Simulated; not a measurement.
**Li3BN2 — field gradients at the nuclei**

The cell is a Materials Project structure (computed, not necessarily an observed phase).

```xyz
24
Lattice="5.0948 0.0000 0.0000 0.0000 7.0189 0.0000 -2.6069 0.0000 6.1723" Properties=species:S:1:pos:R:3 pbc="T T T"
Li    2.5138    3.6303    3.0972
Li   -1.3294    0.1209    6.1612
Li   -0.0260    3.3886    3.0751
Li    3.8173    6.8980    0.0110
Li    2.1874    6.9325    3.8489
Li   -1.0030    3.4230    5.4095
Li    0.3005    0.0864    2.3233
Li    3.4908    3.5958    0.7628
Li   -0.4825    5.5530    4.2414
Li    1.6669    2.0435    5.0170
Li    2.9703    1.4659    1.9309
Li    0.8210    4.9753    1.1552
B     1.8526    4.7727    5.0850
B    -0.6682    1.2632    4.1734
B     0.6352    2.2462    1.0873
B     3.1561    5.7556    1.9989
N     0.8413    3.9388    4.8219
N     0.3431    0.4294    4.4365
N     1.6465    3.0801    1.3504
N     2.1448    6.5895    1.7358
N    -2.2216    5.5892    5.3457
N     3.4060    2.0798    3.9126
N     4.7094    1.4296    0.8265
N    -0.9181    4.9391    2.2596
```

Atom numbers follow the list; atoms alike are taken as one site, whose name carries the number of the first.

Level of theory: DFT, r2SCAN, plane waves and PAW, scalar-relativistic, 500 eV cutoff, Γ-centred 6×4×5 k-points, Fermi–Dirac smearing 0.02 eV.

C_Q = eQV_zz/h, which is 24.18 MHz for Q = 1 b and V_zz = 10²¹ V/m²; η = (V_xx − V_yy)/V_zz. Directions are in the Cartesian axes of the cell vectors above, for the atom listed; none is given where the gradient is under 0.02 or η is above 0.95.

Question: Give the quadrupolar parameters of the distinct sites.

Answer: 

| site | first atom | first shell | V_zz (10²¹ V/m²) | η | direction of V_zz (x, y, z) |
| --- | --- | --- | --- | --- | --- |
| Li1 | 1 | 4 N at 1.97–2.42 Å; also 4 B at 2.39–3.23 Å, 8 Li at 2.50–3.07 Å, 2 N at 3.00–3.28 Å | -0.16 | 0.65 | 0.49 -0.39 0.77 |
| Li5 | 5 | 4 N at 2.00–2.49 Å; also 4 B at 2.40–3.18 Å, 7 Li at 2.43–3.03 Å, 2 N at 3.23–3.34 Å | 0.19 | 0.30 | 0.48 0.84 0.26 |
| Li9 | 9 | 4 N at 2.06–2.17 Å | 0.085 | 0.35 | 0.27 -0.63 0.73 |
| B | 13 | 2 N at 1.33–1.34 Å, angle 179°; also 12 Li at 2.39–3.23 Å | -3.60 | 0.02 | 0.76 0.62 0.20 |
| N17 | 17 | 1 B at 1.34 Å, 5 Li at 2.00–2.17 Å; also 3 Li at 2.42–3.34 Å | -0.72 | 0.94 | 0.74 0.64 0.18 |
| N21 | 21 | 1 B at 1.33 Å, 4 Li at 1.97–2.12 Å; also 4 Li at 2.28–3.23 Å | 1.02 | 0.99 | – |

At B V_zz points along the line of its two bonds (within 1°).

With these PAW files V_zz is typically within 2 to 3 % of all-electron values, but misses above 10 % occur on Li. Where η is near 1 the sign of V_zz means little.

Cost: the run behind this (24 atoms in its input) took 52 s of wall time on one thread of Intel Xeon 6975P-C (Granite Rapids). The command was `dft run input.yaml --threads 1 --pin off --max-ram 2560MiB --backend cpu --events-out ev --progress --plain --runs-dir out`. The host was shared with other jobs. The program was a development build.
